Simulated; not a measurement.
# Si: an alloy series on one sublattice

Si, P6_3/mmc, a = 3.832 Å, c = 6.342 Å. This isn't the element's structure at ambient conditions. The program: r2SCAN, PAW, 500 eV, Γ-centred 8×6×6 mesh on 8 atoms, Gaussian smearing 0.02 eV; no spin polarisation. C replaces Si on a share x of its sites in ordered cells of 8 atoms, relaxed within their symmetry; both ends keep this structure. The mixing energy is per mixed site over the two ends. A gap is open only at x = 0.00, 0.75, 1.00; the other cells are metals at this level.

| x | mixing energy (meV/site) | V (Å³/atom) |
| --- | --- | --- |
| 0.000 | 0.0 | 20.161 |
| 0.125 | ? | ? |
| 0.250 | 122.0 | 14.625 |
| 0.500 | 659.1 | 11.042 |
| 0.750 | 630.0 | 8.342 |
| 1.000 | 0.0 | 5.655 |

Q: Fit the regular-solution form ΔH = Ω x(1 − x), and V = the straight line between the end volumes + b x(1 − x), to the other rows and predict the missing row.

A: With w = x(1 − x): x = 0.250, w = 0.1875, ΔH/w = 651, excess volume -1.910; x = 0.500, w = 0.2500, ΔH/w = 2636, excess volume -1.866; x = 0.750, w = 0.1875, ΔH/w = 3360, excess volume -0.939. Least squares through zero (Σ w·y / Σ w²) gives Ω = 2302 meV and b = -7.535 Å³. ΔH/w isn't constant, so Ω is only an average. At face value a random solution would unmix below Ω/2k_B = 13000 K, above the melting point of any solid: the ends would hardly mix on this lattice, though an ordered compound of another structure can still form. At x = 0.125, w = 0.1094: ΔH = 251.8 meV/site and V = 17.524 Å³/atom (computed 17.328). The run gave 155.8 meV/site, so the fit is 96.0 meV/site too high, within the rms miss on the fitted rows (217.7 meV/site): the form describes this series only roughly.

The computed energies at x = 0.250 and 0.750 differ by 508.0 meV/site, which can't be told from the effect of order: each row is a single order. Where the gap has closed, the smearing of 0.02 eV or less is narrow for a metal on this mesh.

2 further runs of this set didn't finish or converge.

Cost: 6 runs of about 51 core-minutes in all, on Intel Xeon Processor @ 2.50GHz (Skylake/Cascade Lake) (shared hosts).